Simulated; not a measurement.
# CsHSO₃: consecutive steps of a trajectory

Level of theory: DFT PBEsol, scalar-relativistic, plane waves, PAW. Cutoff 420 eV, Γ-centred 3×3×1 k-points, Fermi–Dirac smearing of 0.1 eV. The mesh is coarse. No spin polarisation.

18 atoms, starting at 1.04 times the perfect crystal's volume (space group R3m, the cell as given, not relaxed at this level); constant energy, velocities drawn at 1200 K, fixed cell; 42 steps of 0.5 fs. The run is short and not equilibrated.

Positions in Å, velocities in 0.01 Å/fs, forces in eV/Å; dE is the potential energy from the first frame shown.

```xyz
18
Lattice="3.2940 -5.7054 0.0000 -6.5881 0.0000 0.0000 0.0000 0.0000 -8.6875" Properties=species:S:1:pos:R:3:v100:R:3:forces:R:3 pbc="T T T" time_fs=14.00 dE_eV=0.0000 T_K=834
Cs   -0.0029   -3.8195   -5.8127   -0.0194   -0.1134    0.1198    0.0398   -0.0023    0.0523
Cs   -3.2373   -1.9101   -2.9188    0.4031   -0.0582    0.1003   -0.0542   -0.0124   -0.0770
Cs    3.2261   -5.7048   -0.0537   -0.4845    0.0048   -0.1214    0.0507    0.0359   -0.0848
H     0.0579   -3.7078   -0.5972   -2.2399    2.0267   -3.6574   -0.1693    0.2216    0.0160
H    -3.2214   -1.9859   -6.3707   -1.4525    2.6452    2.5238   -0.1281    0.3311   -0.2575
H     3.3463   -5.6929   -3.5282   -0.9804   -9.3923    1.6351   -0.1653   -0.5150   -0.0699
S    -0.0096   -3.7906   -1.9608    0.4522    0.2801   -0.3497    0.8273    0.2636   -2.5467
S    -3.2666   -1.9282   -7.7493    0.6286   -0.1259    0.1824    0.3117    0.2069    0.7275
S     3.2903   -5.7304   -4.8996   -0.0965   -0.1446    0.1845   -0.3024    2.7383    1.5314
O     1.2095   -4.4611   -2.4134   -0.4824    0.3492    0.1199    0.8358   -1.0965    0.8256
O    -1.9750   -2.4626   -8.1482    0.6053    0.7418    0.0118    0.9286   -1.5917   -0.2913
O    -5.2520   -0.5222   -5.2623    0.1625    0.9924   -0.0733   -0.8739   -1.4031   -0.6544
O     0.0269   -2.4675   -2.6168   -0.0577   -0.9437   -1.1371   -0.6884    0.8556    1.1329
O    -3.3147   -0.5660   -8.2359   -0.3858   -0.2124   -0.3806   -0.6846    1.8373    0.0959
O    -3.3747   -4.2972   -5.2201   -0.5195    1.1760   -0.3884    0.3954    1.0267   -0.4222
O    -1.2062   -4.5338   -2.3449   -0.1128   -0.2455    0.4634   -0.8071   -0.3076    0.7205
O    -4.4634   -2.6813   -8.0974   -0.0480   -0.8928    0.2791   -0.4749   -0.7901   -0.3038
O    -1.3371   -0.5592   -5.2441   -0.0020    0.6991    0.2196    0.9591   -1.7984   -0.3945
18
Lattice="3.2940 -5.7054 0.0000 -6.5881 0.0000 0.0000 0.0000 0.0000 -8.6875" Properties=species:S:1:pos:R:3:v100:R:3:forces:R:3 pbc="T T T" time_fs=14.50 dE_eV=-0.0073 T_K=838
Cs   -0.0030   -3.8201   -5.8121   -0.0192   -0.1134    0.1200    0.0408   -0.0027    0.0499
Cs   -3.2353   -1.9104   -2.9183    0.4029   -0.0583    0.1000   -0.0561   -0.0155   -0.0781
Cs    3.2237   -5.7048   -0.0543   -0.4843    0.0049   -0.1217    0.0580    0.0415   -0.0810
H     0.0465   -3.6974   -0.6154   -2.3073    2.1364   -3.5609   -0.1126    0.2367    0.3873
H    -3.2289   -1.9723   -6.3583   -1.5047    2.7923    2.3475   -0.0899    0.2840   -0.4790
H     3.3412   -5.7405   -3.5201   -1.0553   -9.5964    1.5627   -0.1478   -0.3379   -0.2327
S    -0.0073   -3.7892   -1.9626    0.4618    0.2829   -0.3900    0.4446    0.1069   -2.8122
S    -3.2635   -1.9289   -7.7484    0.6309   -0.1227    0.1943   -0.0062    0.2235    0.8563
S     3.2898   -5.7310   -4.8986   -0.1008   -0.1016    0.2079   -0.2739    2.9795    1.5709
O     1.2071   -4.4595   -2.4127   -0.4540    0.3143    0.1443    1.0444   -1.2141    0.7931
O    -1.9719   -2.4590   -8.1482    0.6340    0.6933    0.0035    0.9715   -1.6293   -0.2611
O    -5.2513   -0.5174   -5.2627    0.1366    0.9502   -0.0934   -0.8466   -1.3959   -0.6804
O     0.0266   -2.4721   -2.6224   -0.0783   -0.9149   -1.1042   -0.6827    1.0515    1.0457
O    -3.3167   -0.5669   -8.2378   -0.4064   -0.1577   -0.3778   -0.6784    1.7952    0.0896
O    -3.3773   -4.2912   -5.2220   -0.5070    1.2012   -0.3978    0.4307    0.6442   -0.2000
O    -1.2068   -4.5351   -2.3425   -0.1355   -0.2539    0.4854   -0.6994   -0.2484    0.7406
O    -4.4637   -2.6859   -8.0961   -0.0589   -0.9150    0.2709   -0.2492   -0.6810   -0.2423
O    -1.3370   -0.5558   -5.2430    0.0254    0.6442    0.2066    0.8526   -1.8383   -0.4667
18
Lattice="3.2940 -5.7054 0.0000 -6.5881 0.0000 0.0000 0.0000 0.0000 -8.6875" Properties=species:S:1:pos:R:3:v100:R:3:forces:R:3 pbc="T T T" time_fs=15.00 dE_eV=0.0052 T_K=832
Cs   -0.0031   -3.8206   -5.8115   -0.0191   -0.1134    0.1201    0.0418   -0.0030    0.0468
Cs   -3.2333   -1.9107   -2.9178    0.4027   -0.0584    0.0997   -0.0581   -0.0180   -0.0787
Cs    3.2213   -5.7047   -0.0549   -0.4841    0.0051   -0.1220    0.0654    0.0473   -0.0775
H     0.0348   -3.6865   -0.6328   -2.3485    2.2539   -3.2868   -0.0595    0.2544    0.7579
H    -3.2365   -1.9580   -6.3472   -1.5379    2.9158    2.0729   -0.0489    0.2318   -0.6686
H     3.3357   -5.7889   -3.5126   -1.1211   -9.7150    1.4128   -0.1271   -0.1575   -0.3939
S    -0.0050   -3.7878   -1.9647    0.4656    0.2833   -0.4342    0.0615   -0.0551   -3.0619
S    -3.2603   -1.9295   -7.7474    0.6284   -0.1191    0.2079   -0.3161    0.2533    0.9466
S     3.2893   -5.7314   -4.8975   -0.1047   -0.0553    0.2319   -0.2422    3.1733    1.6229
O     1.2050   -4.4580   -2.4120   -0.4194    0.2760    0.1677    1.2522   -1.3300    0.7589
O    -1.9686   -2.4556   -8.1482    0.6637    0.6437   -0.0039    1.0020   -1.6585   -0.2277
O    -5.2507   -0.5127   -5.2632    0.1114    0.9083   -0.1143   -0.8217   -1.3814   -0.7045
O     0.0261   -2.4766   -2.6278   -0.0988   -0.8803   -1.0741   -0.6751    1.2483    0.9493
O    -3.3188   -0.5676   -8.2397   -0.4267   -0.1044   -0.3752   -0.6688    1.7355    0.0876
O    -3.3798   -4.2851   -5.2240   -0.4935    1.2153   -0.4007    0.4632    0.2885    0.0081
O    -1.2076   -4.5363   -2.3401   -0.1549   -0.2605    0.5080   -0.5887   -0.1889    0.7562
O    -4.4640   -2.6905   -8.0947   -0.0631   -0.9339    0.2645   -0.0250   -0.5710   -0.1809
O    -1.3368   -0.5527   -5.2420    0.0494    0.5883    0.1914    0.7453   -1.8691   -0.5407
18
Lattice="3.2940 -5.7054 0.0000 -6.5881 0.0000 0.0000 0.0000 0.0000 -8.6875" Properties=species:S:1:pos:R:3:v100:R:3:forces:R:3 pbc="T T T" time_fs=15.50 dE_eV=0.0342 T_K=819
Cs   -0.0032   -3.8212   -5.8109   -0.0189   -0.1134    0.1203    0.0428   -0.0031    0.0431
Cs   -3.2313   -1.9110   -2.9173    0.4025   -0.0584    0.0994   -0.0602   -0.0198   -0.0790
Cs    3.2189   -5.7047   -0.0556   -0.4839    0.0053   -0.1223    0.0729    0.0530   -0.0743
H     0.0230   -3.6749   -0.6483   -2.3655    2.3799   -2.8432   -0.0115    0.2722    1.0959
H    -3.2442   -1.9431   -6.3376   -1.5510    3.0134    1.7163   -0.0059    0.1760   -0.8217
H     3.3300   -5.8376   -3.5060   -1.1762   -9.7468    1.1880   -0.1031    0.0245   -0.5454
S    -0.0027   -3.7864   -1.9670    0.4637    0.2813   -0.4818   -0.3159   -0.2190   -3.2638
S    -3.2572   -1.9300   -7.7463    0.6214   -0.1149    0.2225   -0.6131    0.2951    0.9944
S     3.2888   -5.7315   -4.8963   -0.1081   -0.0064    0.2567   -0.2083    3.3204    1.6789
O     1.2029   -4.4567   -2.4111   -0.3786    0.2342    0.1900    1.4567   -1.4427    0.7233
O    -1.9652   -2.4526   -8.1482    0.6942    0.5934   -0.0102    1.0187   -1.6784   -0.1910
O    -5.2502   -0.5083   -5.2639    0.0870    0.8670   -0.1359   -0.7995   -1.3604   -0.7263
O     0.0256   -2.4810   -2.6331   -0.1190   -0.8397   -1.0471   -0.6655    1.4444    0.8439
O    -3.3210   -0.5680   -8.2415   -0.4466   -0.0533   -0.3725   -0.6560    1.6589    0.0902
O    -3.3822   -4.2790   -5.2260   -0.4791    1.2190   -0.3975    0.4925   -0.0385    0.2010
O    -1.2084   -4.5377   -2.3375   -0.1710   -0.2653    0.5309   -0.4773   -0.1299    0.7663
O    -4.4643   -2.6952   -8.0934   -0.0605   -0.9494    0.2600    0.1946   -0.4618   -0.1202
O    -1.3365   -0.5499   -5.2411    0.0703    0.5316    0.1740    0.6381   -1.8911   -0.6154
18
Lattice="3.2940 -5.7054 0.0000 -6.5881 0.0000 0.0000 0.0000 0.0000 -8.6875" Properties=species:S:1:pos:R:3:v100:R:3:forces:R:3 pbc="T T T" time_fs=16.00 dE_eV=0.0745 T_K=801
Cs   -0.0033   -3.8218   -5.8103   -0.0188   -0.1134    0.1205    0.0436   -0.0030    0.0388
Cs   -3.2293   -1.9113   -2.9168    0.4022   -0.0585    0.0991   -0.0624   -0.0210   -0.0788
Cs    3.2165   -5.7047   -0.0562   -0.4836    0.0055   -0.1225    0.0804    0.0586   -0.0714
H     0.0112   -3.6627   -0.6612   -2.3608    2.5136   -2.2541    0.0311    0.2866    1.3657
H    -3.2520   -1.9279   -6.3300   -1.5434    3.0837    1.2957    0.0378    0.1177   -0.9358
H     3.3240   -5.8863   -3.5007   -1.2190   -9.6917    0.8949   -0.0760    0.2058   -0.6796
S    -0.0004   -3.7850   -1.9695    0.4562    0.2767   -0.5318   -0.6823   -0.3798   -3.3825
S    -3.2541   -1.9306   -7.7451    0.6101   -0.1101    0.2375   -0.8923    0.3470    0.9979
S     3.2882   -5.7314   -4.8949   -0.1110    0.0443    0.2824   -0.1729    3.4230    1.7305
O     1.2012   -4.4557   -2.4101   -0.3317    0.1891    0.2113    1.6549   -1.5505    0.6866
O    -1.9617   -2.4497   -8.1483    0.7249    0.5426   -0.0154    1.0202   -1.6887   -0.1509
O    -5.2498   -0.5041   -5.2646    0.0632    0.8263   -0.1580   -0.7800   -1.3335   -0.7456
O     0.0249   -2.4850   -2.6383   -0.1389   -0.7932   -1.0234   -0.6542    1.6381    0.7299
O    -3.3233   -0.5681   -8.2434   -0.4662   -0.0046   -0.3697   -0.6399    1.5670    0.0971
O    -3.3846   -4.2730   -5.2280   -0.4639    1.2134   -0.3888    0.5185   -0.3359    0.3783
O    -1.2093   -4.5390   -2.3347   -0.1837   -0.2684    0.5541   -0.3668   -0.0729    0.7704
O    -4.4646   -2.7000   -8.0921   -0.0514   -0.9618    0.2573    0.4075   -0.3544   -0.0608
O    -1.3361   -0.5474   -5.2403    0.0880    0.4744    0.1543    0.5329   -1.9041   -0.6898
18
Lattice="3.2940 -5.7054 0.0000 -6.5881 0.0000 0.0000 0.0000 0.0000 -8.6875" Properties=species:S:1:pos:R:3:v100:R:3:forces:R:3 pbc="T T T" time_fs=16.50 dE_eV=0.1203 T_K=780
Cs   -0.0034   -3.8223   -5.8097   -0.0186   -0.1134    0.1206    0.0445   -0.0028    0.0337
Cs   -3.2273   -1.9116   -2.9163    0.4020   -0.0586    0.0988   -0.0647   -0.0216   -0.0783
Cs    3.2140   -5.7046   -0.0568   -0.4833    0.0057   -0.1228    0.0878    0.0640   -0.0686
H    -0.0006   -3.6498   -0.6708   -2.3368    2.6523   -1.5601    0.0695    0.2928    1.5345
H    -3.2597   -1.9123   -6.3247   -1.5149    3.1258    0.8302    0.0812    0.0583   -1.0097
H     3.3178   -5.9345   -3.4970   -1.2483   -9.5506    0.5430   -0.0463    0.3837   -0.7908
S     0.0019   -3.7836   -1.9723    0.4433    0.2699   -0.5827   -1.0341   -0.5315   -3.3868
S    -3.2511   -1.9311   -7.7439    0.5948   -0.1044    0.2522   -1.1499    0.4070    0.9567
S     3.2877   -5.7311   -4.8935   -0.1133    0.0963    0.3087   -0.1370    3.4849    1.7704
O     1.1996   -4.4548   -2.4089   -0.2789    0.1408    0.2314    1.8437   -1.6517    0.6492
O    -1.9580   -2.4471   -8.1484    0.7555    0.4917   -0.0193    1.0055   -1.6890   -0.1073
O    -5.2495   -0.5000   -5.2654    0.0399    0.7866   -0.1808   -0.7635   -1.3015   -0.7618
O     0.0242   -2.4889   -2.6433   -0.1584   -0.7409   -1.0032   -0.6412    1.8269    0.6085
O    -3.3256   -0.5680   -8.2452   -0.4852    0.0410   -0.3666   -0.6206    1.4611    0.1080
O    -3.3869   -4.2669   -5.2299   -0.4479    1.1992   -0.3749    0.5412   -0.6039    0.5400
O    -1.2102   -4.5403   -2.3319   -0.1932   -0.2698    0.5773   -0.2588   -0.0183    0.7681
O    -4.4648   -2.7048   -8.0908   -0.0360   -0.9709    0.2563    0.6120   -0.2500   -0.0031
O    -1.3356   -0.5452   -5.2395    0.1025    0.4169    0.1324    0.4308   -1.9085   -0.7628
18
Lattice="3.2940 -5.7054 0.0000 -6.5881 0.0000 0.0000 0.0000 0.0000 -8.6875" Properties=species:S:1:pos:R:3:v100:R:3:forces:R:3 pbc="T T T" time_fs=17.00 dE_eV=0.1664 T_K=759
Cs   -0.0035   -3.8229   -5.8091   -0.0185   -0.1135    0.1207    0.0452   -0.0023    0.0280
Cs   -3.2253   -1.9118   -2.9158    0.4018   -0.0587    0.0986   -0.0672   -0.0217   -0.0774
Cs    3.2116   -5.7046   -0.0574   -0.4830    0.0060   -0.1230    0.0950    0.0693   -0.0659
H    -0.0122   -3.6362   -0.6768   -2.2948    2.7908   -0.8148    0.1059    0.2862    1.5802
H    -3.2672   -1.8966   -6.3217   -1.4659    3.1395    0.3389    0.1235   -0.0008   -1.0431
H     3.3115   -5.9818   -3.4953   -1.2628   -9.3259    0.1444   -0.0144    0.5555   -0.8748
S     0.0041   -3.7823   -1.9753    0.4252    0.2609   -0.6327   -1.3688   -0.6684   -3.2565
S    -3.2482   -1.9317   -7.7426    0.5757   -0.0978    0.2659   -1.3825    0.4725    0.8711
S     3.2871   -5.7305   -4.8918   -0.1151    0.1489    0.3355   -0.1014    3.5105    1.7928
O     1.1984   -4.4542   -2.4077   -0.2207    0.0896    0.2504    2.0197   -1.7443    0.6114
O    -1.9541   -2.4448   -8.1485    0.7853    0.4409   -0.0218    0.9740   -1.6793   -0.0599
O    -5.2494   -0.4962   -5.2664    0.0171    0.7479   -0.2039   -0.7500   -1.2652   -0.7750
O     0.0233   -2.4924   -2.6483   -0.1775   -0.6831   -0.9868   -0.6265    2.0085    0.4810
O    -3.3281   -0.5677   -8.2471   -0.5036    0.0833   -0.3631   -0.5982    1.3432    0.1225
O    -3.3891   -4.2610   -5.2318   -0.4313    1.1774   -0.3564    0.5605   -0.8433    0.6869
O    -1.2112   -4.5417   -2.3290   -0.1994   -0.2695    0.6003   -0.1547    0.0331    0.7594
O    -4.4650   -2.7097   -8.0896   -0.0147   -0.9769    0.2570    0.8064   -0.1492    0.0527
O    -1.3351   -0.5432   -5.2389    0.1140    0.3595    0.1083    0.3333   -1.9044   -0.8334
```

Problem. What is the next frame?

Solution.
```xyz
18
Lattice="3.2940 -5.7054 0.0000 -6.5881 0.0000 0.0000 0.0000 0.0000 -8.6875" Properties=species:S:1:pos:R:3:v100:R:3:forces:R:3 pbc="T T T" time_fs=17.50 dE_eV=0.2095 T_K=740
Cs   -0.0036   -3.8235   -5.8085   -0.0183   -0.1135    0.1208    0.0461   -0.0017    0.0215
Cs   -3.2233   -1.9121   -2.9153    0.4015   -0.0587    0.0983   -0.0697   -0.0213   -0.0761
Cs    3.2092   -5.7046   -0.0580   -0.4826    0.0062   -0.1233    0.1020    0.0743   -0.0633
H    -0.0235   -3.6219   -0.6790   -2.2352    2.9223   -0.0783    0.1430    0.2632    1.4975
H    -3.2743   -1.8809   -6.3213   -1.3972    3.1254   -0.1586    0.1637   -0.0585   -1.0361
H     3.3051   -6.0278   -3.4956   -1.2617   -9.0210   -0.2873    0.0189    0.7187   -0.9292
S     0.0062   -3.7810   -1.9786    0.4022    0.2499   -0.6797   -1.6846   -0.7857   -2.9890
S    -3.2453   -1.9321   -7.7413    0.5534   -0.0902    0.2780   -1.5876    0.5412    0.7421
S     3.2865   -5.7296   -4.8901   -0.1164    0.2017    0.3625   -0.0670    3.5049    1.7932
O     1.1974   -4.4539   -2.4064   -0.1573    0.0357    0.2683    2.1797   -1.8263    0.5740
O    -1.9501   -2.4427   -8.1486    0.8139    0.3906   -0.0228    0.9257   -1.6596   -0.0089
O    -5.2494   -0.4926   -5.2675   -0.0054    0.7104   -0.2275   -0.7392   -1.2253   -0.7850
O     0.0224   -2.4957   -2.6532   -0.1962   -0.6200   -0.9743   -0.6103    2.1801    0.3494
O    -3.3307   -0.5672   -8.2489   -0.5212    0.1219   -0.3591   -0.5730    1.2152    0.1401
O    -3.3912   -4.2551   -5.2335   -0.4141    1.1488   -0.3337    0.5765   -1.0554    0.8198
O    -1.2122   -4.5430   -2.3259   -0.2026   -0.2678    0.6230   -0.0555    0.0810    0.7444
O    -4.4650   -2.7146   -8.0883    0.0124   -0.9799    0.2594    0.9896   -0.0528    0.1064
O    -1.3345   -0.5416   -5.2385    0.1227    0.3022    0.0822    0.2418   -1.8920   -0.9007
```

Wall time of the runs with 18 atoms in the input: PBEsol single point, 5.7 s; PBEsol dynamics run, 2.6 min. They ran on 4 threads (processor not recorded). Launch command: `dft run input.yaml --threads 4 --pin off --max-ram 5120MiB --backend cpu --events-out ev --progress --plain --runs-dir out`. The times give a sense of scale, and aren't a controlled comparison. The program was a development build.
